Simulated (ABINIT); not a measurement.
# SiRu (Pm-3m) in ABINIT: further runs

One crystal, SiRu, is run at these levels: SCAN, revPBE, PW91, WC; tasks: single point.

Everything below comes from runs of ABINIT 10.8.3 (patched build). Logs are shortened: lines on timing, memory, paths and dates and some standing lists are left out, and cuts for length are marked. The log counts tension as positive stress, the text compression.

## Step 1: Starting point

It takes space group Pm-3m (No. 221, cubic). Conventional cell: a = 2.916 Å, b = 2.916 Å, c = 2.916 Å, α = 90.00°, β = 90.00°, γ = 90.00°. Ru (site symmetry m-3m) has 8 Si at 2.53 Å as nearest neighbours. Around Si (site symmetry m-3m) lie 8 Ru at 2.53 Å.

The cell comes from a database or a generator and needn't be the stable form of this composition.

## Step 2: Single point, SCAN

File run.abi:

```
# Pseudopotentials
pp_dirpath "./"
pseudos "Ru.GGA_PBE-JTH.xml, Si.GGA_PBE-JTH.xml"

# Structure
acell 3*1.0 Angstrom
rprim
     2.9161240700     0.0000000000     0.0000000000
     0.0000000000     2.9161240700     0.0000000000
     0.0000000000     0.0000000000     2.9161240700
ntypat 2
znucl 44 14
natom 2
typat 1 2
xred
     0.0000000000     0.0000000000     0.0000000000
     0.5000000000     0.5000000000     0.5000000000

# Plane-wave basis
ecut 18.0
pawecutdg 36.0

# k points
kptopt 1
ngkpt 9 9 9
nshiftk 1
shiftk 0.0 0.0 0.0

# Exchange and correlation
ixc -263267
usekden 1
pawxcdev 0

# Bands and occupations
nband 14
occopt 3
tsmear 0.05 eV

# SCF cycle
nstep 100
tolvrs 1.0e-7

# Output
iomode 3
prtwf 0
prtden 0
prteig 0
prtebands 0
enunit 1
```

Potentials or basis: JTH PAW PBE v2.0.

Run with:

```console
$ abinit run.abi > log 2>&1
```

run.abo:

```text
.Version 10.8.3 of ABINIT
 Symmetries : space group Pm -3 m (#221); Bravais cP (primitive cubic)
================================================================================
 Values of the parameters that define the memory need of the present run
     intxc =       0    ionmov =       0      iscf =      17    lmnmax =      18
     lnmax =       6     mgfft =      24  mpssoang =       3    mqgrid =    3001
     natom =       2  nloc_mem =       2    nspden =       1   nspinor =       1
    nsppol =       1      nsym =      48    n1xccc =       1    ntypat =       2
    occopt =       3   xclevel =       2
       mpw =         627          nfft =       13824          nkpt =          35
 PAW method is used; the additional fine FFT grid is defined by:
   mgfftf=        30    nfftf =     27000
================================================================================
================================================================================

--------------------------------------------------------------------------------
------------- Echo of variables that govern the present computation ------------
--------------------------------------------------------------------------------
 -outvars: echo values of preprocessed input variables --------
            acell      1.8897261259E+00  1.8897261259E+00  1.8897261259E+00 Bohr
              amu      1.01070000E+02  2.80855000E+01
             ecut      1.80000000E+01 Hartree
           enunit           1
              ixc     -263267
         kptrlatt        9    0    0      0    9    0      0    0    9
          kptrlen      4.95960826E+01
            natom           2
            nband          14
            ngfft          24      24      24
          ngfftdg          30      30      30
             nkpt          35
            nstep         100
             nsym          48
           ntypat           2
           occopt           3
        pawecutdg      3.60000000E+01 Hartree
         pawxcdev           0
           prtden           0
        prtebands           0
           prteig           0
          prtkden           1
            prtwf           0
            rprim      2.9161240700E+00  0.0000000000E+00  0.0000000000E+00
                       0.0000000000E+00  2.9161240700E+00  0.0000000000E+00
                       0.0000000000E+00  0.0000000000E+00  2.9161240700E+00
          spgroup         221
           tolvrs      1.00000000E-07
           tsmear      1.83746611E-03 Hartree
            typat      1  2
          usekden           1
           useylm           1
           xangst      0.0000000000E+00  0.0000000000E+00  0.0000000000E+00
                       1.4580620350E+00  1.4580620350E+00  1.4580620350E+00
            xcart      0.0000000000E+00  0.0000000000E+00  0.0000000000E+00
                       2.7553379207E+00  2.7553379207E+00  2.7553379207E+00
             xred      0.0000000000E+00  0.0000000000E+00  0.0000000000E+00
                       5.0000000000E-01  5.0000000000E-01  5.0000000000E-01
[... 150 lines left out ...]
       0.000000000000      0.000000000000      0.000000000000
       0.500000000000      0.500000000000      0.500000000000
 rms dE/dt=  0.0000E+00; max dE/dt=  0.0000E+00; dE/dt below (all hartree)
    1       0.000000000000      0.000000000000      0.000000000000
    2       0.000000000000      0.000000000000      0.000000000000

 cartesian coordinates (angstrom) at end:
    1      0.00000000000000     0.00000000000000     0.00000000000000
    2      1.45806203500000     1.45806203500000     1.45806203500000

 cartesian forces (hartree/bohr) at end:
    1     -0.00000000000000    -0.00000000000000    -0.00000000000000
    2     -0.00000000000000    -0.00000000000000    -0.00000000000000
 frms,max,avg= 0.0000000E+00 0.0000000E+00   0.000E+00  0.000E+00  0.000E+00 h/b

 cartesian forces (eV/Angstrom) at end:
    1     -0.00000000000000    -0.00000000000000    -0.00000000000000
    2     -0.00000000000000    -0.00000000000000    -0.00000000000000
 frms,max,avg= 0.0000000E+00 0.0000000E+00   0.000E+00  0.000E+00  0.000E+00 e/A
 length scales=  1.889726125908  1.889726125908  1.889726125908 bohr
              =  1.000000000000  1.000000000000  1.000000000000 angstroms
 Fermi (or HOMO) energy (eV) =  13.90071   Average Vxc (eV)= -13.91175
 Eigenvalues (   eV  ) for nkpt=  35  k points:
 kpt#   1, nband= 14, wtk=  0.00137, kpt=  0.0000  0.0000  0.0000 (reduced coord)
 -61.53890  -30.58674  -30.58674  -30.58674   -0.06854    8.33020    8.33024   12.70316
  12.70316   12.70318   16.70683   16.70683   16.70683   23.54941
 prteigrs : prtvol=0 or 1, do not print more k-points.

--- !EnergyTerms
iteration_state     : {dtset: 1, }
comment             : Components of total free energy in Hartree
kinetic             :  1.33677699728908E+01
hartree             :  2.02990223077922E+01
xc                  : -6.19818250072117E+00
Ewald energy        : -7.93362505559258E+01
psp_core            :  4.40899628975149E+00
local_psp           : -6.03078491030900E+01
PAW spherical_terms :  2.45947028742308E+01
internal            : -8.31717907150716E+01
'-kT*entropy'       : -1.08184497351810E-04
total_energy        : -8.31718988995690E+01
total_energy_eV     : -2.26322266576785E+03
...

--- !EnergyTermsDC
iteration_state     : {dtset: 1, }
comment             : '"Double-counting" decomposition of free energy'
band_energy         : -7.37658817722747E+00
Ewald energy        : -7.93362505559258E+01
psp_core            :  4.40899628975149E+00
xc_dc               : -1.93709889494848E+01
PAW spherical_terms :  1.85029816253948E+01
internal            : -8.31718497674917E+01
'-kT*entropy'       : -1.08184497351810E-04
total_energy_dc     : -8.31719579519891E+01
total_energy_dc_eV  : -2.26322427266607E+03
...

--- !EnergyTermsWithPAWCore
iteration_state     : {dtset: 1, }
comment             : 'Components of total free energy, including PAW core contributions'
Total energy        : -4.82214451394728E+03
Total energy DC     : -4.82214457299970E+03
Total energy (eV)   : -1.31217236902958E+05
Total energy DC (eV): -1.31217238509856E+05
...

 Cartesian components of stress tensor (hartree/bohr^3)
  sigma(1 1)=  2.04610657E-04  sigma(3 2)=  0.00000000E+00
  sigma(2 2)=  2.04610657E-04  sigma(3 1)=  0.00000000E+00
  sigma(3 3)=  2.04610657E-04  sigma(2 1)=  0.00000000E+00

-Cartesian components of stress tensor (GPa)         [Pressure= -6.0199E+00 GPa]
- sigma(1 1)=  6.01985335E+00  sigma(3 2)=  0.00000000E+00
- sigma(2 2)=  6.01985335E+00  sigma(3 1)=  0.00000000E+00
- sigma(3 3)=  6.01985335E+00  sigma(2 1)=  0.00000000E+00

== END DATASET(S) ==============================================================
================================================================================

 -outvars: echo values of variables after computation  --------
            acell      1.8897261259E+00  1.8897261259E+00  1.8897261259E+00 Bohr
           etotal     -8.3171957952E+01
            fcart     -0.0000000000E+00 -0.0000000000E+00 -0.0000000000E+00
                      -0.0000000000E+00 -0.0000000000E+00 -0.0000000000E+00
            rprim      2.9161240700E+00  0.0000000000E+00  0.0000000000E+00
                       0.0000000000E+00  2.9161240700E+00  0.0000000000E+00
                       0.0000000000E+00  0.0000000000E+00  2.9161240700E+00
           strten      2.0461065660E-04  2.0461065660E-04  2.0461065660E-04
                       0.0000000000E+00  0.0000000000E+00  0.0000000000E+00
           xangst      0.0000000000E+00  0.0000000000E+00  0.0000000000E+00
                       1.4580620350E+00  1.4580620350E+00  1.4580620350E+00
             xred      0.0000000000E+00  0.0000000000E+00  0.0000000000E+00
                       5.0000000000E-01  5.0000000000E-01  5.0000000000E-01
 Calculation completed.
```

Wall time 83 s (1 thread of Arm Neoverse V1, shared host); peak memory 0.1 GiB.

Results:

| Property | Result |
| --- | --- |
| Free energy | -2263.2243 eV |
| Pressure | -6.0 GPa |
| Band gap on the k mesh | none (metal or under the smearing width) |
| Valence electrons inside the program's atomic spheres | Ru 13.83; Si 1.50 |

Levels at points of the mesh, in eV from the Fermi level:
| k point | band 8 | band 9 | band 10 | band 11 | band 12 | band 13 |
| --- | --- | --- | --- | --- | --- | --- |
| (0.00, 0.00, 0.00) | -1.20 | -1.20 | -1.20 | 2.81 | 2.81 | 2.81 |

Caveat: totals of a meta-GGA on PAW files have another zero than those of a GGA; the PAW data sets were made with another functional, which shifts forces and pressure a little.

## Step 3: Single point, revPBE

run.abi: that of step 2 with these lines changed.

```diff
@@ -21,2 +21,3 @@
 pawecutdg 36.0
+pawxcdev 0
 
@@ -29,5 +30,3 @@
 # Exchange and correlation
-ixc -263267
-usekden 1
-pawxcdev 0
+ixc 14
 
@@ -40,3 +39,3 @@
 nstep 100
-tolvrs 1.0e-7
+tolvrs 1.0e-9
```

Potentials or basis: JTH PAW PBE v2.0.

Run with:

```console
$ abinit run.abi > log 2>&1
```

run.abo:

```text
.Version 10.8.3 of ABINIT
 Symmetries : space group Pm -3 m (#221); Bravais cP (primitive cubic)
================================================================================
 Values of the parameters that define the memory need of the present run
     intxc =       0    ionmov =       0      iscf =      17    lmnmax =      18
     lnmax =       6     mgfft =      24  mpssoang =       3    mqgrid =    3001
     natom =       2  nloc_mem =       2    nspden =       1   nspinor =       1
    nsppol =       1      nsym =      48    n1xccc =       1    ntypat =       2
    occopt =       3   xclevel =       2
       mpw =         627          nfft =       13824          nkpt =          35
 PAW method is used; the additional fine FFT grid is defined by:
   mgfftf=        30    nfftf =     27000
================================================================================
================================================================================

--------------------------------------------------------------------------------
------------- Echo of variables that govern the present computation ------------
--------------------------------------------------------------------------------
 -outvars: echo values of preprocessed input variables --------
            acell      1.8897261259E+00  1.8897261259E+00  1.8897261259E+00 Bohr
              amu      1.01070000E+02  2.80855000E+01
             ecut      1.80000000E+01 Hartree
           enunit           1
              ixc          14
         kptrlatt        9    0    0      0    9    0      0    0    9
          kptrlen      4.95960826E+01
            natom           2
            nband          14
            ngfft          24      24      24
          ngfftdg          30      30      30
             nkpt          35
            nstep         100
             nsym          48
           ntypat           2
           occopt           3
        pawecutdg      3.60000000E+01 Hartree
         pawxcdev           0
           prtden           0
        prtebands           0
           prteig           0
            prtwf           0
            rprim      2.9161240700E+00  0.0000000000E+00  0.0000000000E+00
                       0.0000000000E+00  2.9161240700E+00  0.0000000000E+00
                       0.0000000000E+00  0.0000000000E+00  2.9161240700E+00
          spgroup         221
           tolvrs      1.00000000E-09
           tsmear      1.83746611E-03 Hartree
            typat      1  2
           useylm           1
           xangst      0.0000000000E+00  0.0000000000E+00  0.0000000000E+00
                       1.4580620350E+00  1.4580620350E+00  1.4580620350E+00
            xcart      0.0000000000E+00  0.0000000000E+00  0.0000000000E+00
                       2.7553379207E+00  2.7553379207E+00  2.7553379207E+00
             xred      0.0000000000E+00  0.0000000000E+00  0.0000000000E+00
                       5.0000000000E-01  5.0000000000E-01  5.0000000000E-01
            znucl       44.00000   14.00000

================================================================================

 chkinp: Checking input parameters for consistency.

================================================================================
== DATASET  1 ==================================================================

--- !DatasetInfo
iteration_state: {dtset: 1, }
dimensions: {natom: 2, nkpt: 35, mband: 14, nsppol: 1, nspinor: 1, nspden: 1, mpw: 627, }
cutoff_energies: {ecut:  18.0, pawecutdg:  36.0, }
electrons: {nelect:   2.00000000E+01, charge:   0.00000000E+00, occopt:   3.00000000E+00, tsmear:   1.83746611E-03, }
meta: {optdriver: 0, ionmov: 0, optcell: 0, iscf: 17, paral_kgb: 0, }
...

 Exchange-correlation functional for the present dataset will be:
  GGA: revPBE functional - ixc=14
  Zhang and Yang, PRL 80, 890 (1998)

 Real(R)+Recip(G) space primitive vectors, cartesian coordinates (Bohr,Bohr^-1):
 R(1)=  5.5106758  0.0000000  0.0000000  G(1)=  0.1814659  0.0000000  0.0000000
[... 111 lines left out ...]
- [  5.0000E-01,   5.0000E-01,   5.0000E-01, Si]
cartesian_forces: # hartree/bohr
- [ -0.00000000E+00,  -0.00000000E+00,  -0.00000000E+00, ]
- [ -0.00000000E+00,  -0.00000000E+00,  -0.00000000E+00, ]
force_length_stats: {min:   0.00000000E+00, max:   0.00000000E+00, mean:   0.00000000E+00, }
...

 Integrated electronic density in atomic spheres:
 ------------------------------------------------
 Atom  Sphere_radius  Integrated_density
    1        2.21047         13.81954591
    2        1.90945          1.54162645

================================================================================

 ----iterations are completed or convergence reached----

 Mean square residual over all n,k,spin=   39.211E-11; max=  93.518E-09
 reduced coordinates (array xred) for    2 atoms
       0.000000000000      0.000000000000      0.000000000000
       0.500000000000      0.500000000000      0.500000000000
 rms dE/dt=  0.0000E+00; max dE/dt=  0.0000E+00; dE/dt below (all hartree)
    1       0.000000000000      0.000000000000      0.000000000000
    2       0.000000000000      0.000000000000      0.000000000000

 cartesian coordinates (angstrom) at end:
    1      0.00000000000000     0.00000000000000     0.00000000000000
    2      1.45806203500000     1.45806203500000     1.45806203500000

 cartesian forces (hartree/bohr) at end:
    1     -0.00000000000000    -0.00000000000000    -0.00000000000000
    2     -0.00000000000000    -0.00000000000000    -0.00000000000000
 frms,max,avg= 0.0000000E+00 0.0000000E+00   0.000E+00  0.000E+00  0.000E+00 h/b

 cartesian forces (eV/Angstrom) at end:
    1     -0.00000000000000    -0.00000000000000    -0.00000000000000
    2     -0.00000000000000    -0.00000000000000    -0.00000000000000
 frms,max,avg= 0.0000000E+00 0.0000000E+00   0.000E+00  0.000E+00  0.000E+00 e/A
 length scales=  1.889726125908  1.889726125908  1.889726125908 bohr
              =  1.000000000000  1.000000000000  1.000000000000 angstroms
 Fermi (or HOMO) energy (eV) =  14.02201   Average Vxc (eV)= -12.80795
 Eigenvalues (   eV  ) for nkpt=  35  k points:
 kpt#   1, nband= 14, wtk=  0.00137, kpt=  0.0000  0.0000  0.0000 (reduced coord)
 -59.00394  -28.94713  -28.94713  -28.94713    0.72699    8.78746    8.78746   13.02741
  13.02741   13.02741   16.60557   16.60557   16.60557   23.43505
 prteigrs : prtvol=0 or 1, do not print more k-points.

--- !EnergyTerms
iteration_state     : {dtset: 1, }
comment             : Components of total free energy in Hartree
kinetic             :  1.33930704521173E+01
hartree             :  2.03103029367839E+01
xc                  : -6.40031779324641E+00
Ewald energy        : -7.93362505559258E+01
psp_core            :  4.40899628975149E+00
local_psp           : -6.03969294091139E+01
PAW spherical_terms :  8.40416715621944E+00
internal            : -9.96169609234139E+01
'-kT*entropy'       : -1.16832221136247E-04
total_energy        : -9.96170777556350E+01
total_energy_eV     : -2.71071877950451E+03
...

--- !EnergyTermsDC
iteration_state     : {dtset: 1, }
comment             : '"Double-counting" decomposition of free energy'
band_energy         : -6.63502210070952E+00
Ewald energy        : -7.93362505559258E+01
psp_core            :  4.40899628975149E+00
xc_dc               : -1.97753728380121E+01
PAW spherical_terms :  1.72069418945017E+00
internal            : -9.96169550154457E+01
'-kT*entropy'       : -1.16832221136247E-04
total_energy_dc     : -9.96170718476668E+01
total_energy_dc_eV  : -2.71071861874050E+03
...

--- !EnergyTermsWithPAWCore
iteration_state     : {dtset: 1, }
comment             : 'Components of total free energy, including PAW core contributions'
Total energy        : -4.82144288614361E+03
Total energy DC     : -4.82144288023565E+03
Total energy (eV)   : -1.31198144637791E+05
Total energy DC (eV): -1.31198144477027E+05
...

 Cartesian components of stress tensor (hartree/bohr^3)
  sigma(1 1)= -2.76861361E-04  sigma(3 2)=  0.00000000E+00
  sigma(2 2)= -2.76861361E-04  sigma(3 1)=  0.00000000E+00
  sigma(3 3)= -2.76861361E-04  sigma(2 1)=  0.00000000E+00

-Cartesian components of stress tensor (GPa)         [Pressure=  8.1455E+00 GPa]
- sigma(1 1)= -8.14554245E+00  sigma(3 2)=  0.00000000E+00
- sigma(2 2)= -8.14554245E+00  sigma(3 1)=  0.00000000E+00
- sigma(3 3)= -8.14554245E+00  sigma(2 1)=  0.00000000E+00

== END DATASET(S) ==============================================================
================================================================================

 -outvars: echo values of variables after computation  --------
            acell      1.8897261259E+00  1.8897261259E+00  1.8897261259E+00 Bohr
           etotal     -9.9617071848E+01
            fcart     -0.0000000000E+00 -0.0000000000E+00 -0.0000000000E+00
                      -0.0000000000E+00 -0.0000000000E+00 -0.0000000000E+00
            rprim      2.9161240700E+00  0.0000000000E+00  0.0000000000E+00
                       0.0000000000E+00  2.9161240700E+00  0.0000000000E+00
                       0.0000000000E+00  0.0000000000E+00  2.9161240700E+00
           strten     -2.7686136055E-04 -2.7686136055E-04 -2.7686136055E-04
                       0.0000000000E+00  0.0000000000E+00  0.0000000000E+00
           xangst      0.0000000000E+00  0.0000000000E+00  0.0000000000E+00
                       1.4580620350E+00  1.4580620350E+00  1.4580620350E+00
             xred      0.0000000000E+00  0.0000000000E+00  0.0000000000E+00
                       5.0000000000E-01  5.0000000000E-01  5.0000000000E-01
 Calculation completed.
```

Run time: 30 s. Hardware: 1 thread of Arm Neoverse V1, shared host; peak memory 0.09 GiB.

Results:

```
Free energy                                           : -2710.7186 eV
Pressure                                              : 8.1 GPa
Band gap on the k mesh                                : none (metal or under the smearing width)
Valence electrons inside the program's atomic spheres : Ru 13.82; Si 1.54
```

Caveat: the PAW data sets were made with another functional, which shifts forces and pressure a little.

## Step 4: Single point, PW91

run.abi: that of step 3 with these lines changed.

```diff
@@ -30,3 +30,3 @@
 # Exchange and correlation
-ixc 14
+ixc -109134
```

Run with:

```console
$ abinit run.abi > log 2>&1
```

It took 59 s on 1 thread of Arm Neoverse V1, shared host; peak memory 0.09 GiB.

It converged, with:

- Free energy: -2716.0765 eV
- Pressure: 6.8 GPa
- Band gap on the k mesh: none (metal or under the smearing width)
- Valence electrons inside the program's atomic spheres: Ru 13.83; Si 1.56

Levels at points of the mesh, in eV from the Fermi level:
```csv
k point,band 8,band 9,band 10,band 11,band 12,band 13
"(0.00, 0.00, 0.00)",-1.01,-1.01,-1.01,2.55,2.55,2.55
```

Caveat: the PAW data sets were made with another functional, which shifts forces and pressure a little.

(Continued in part 2 of 2.)
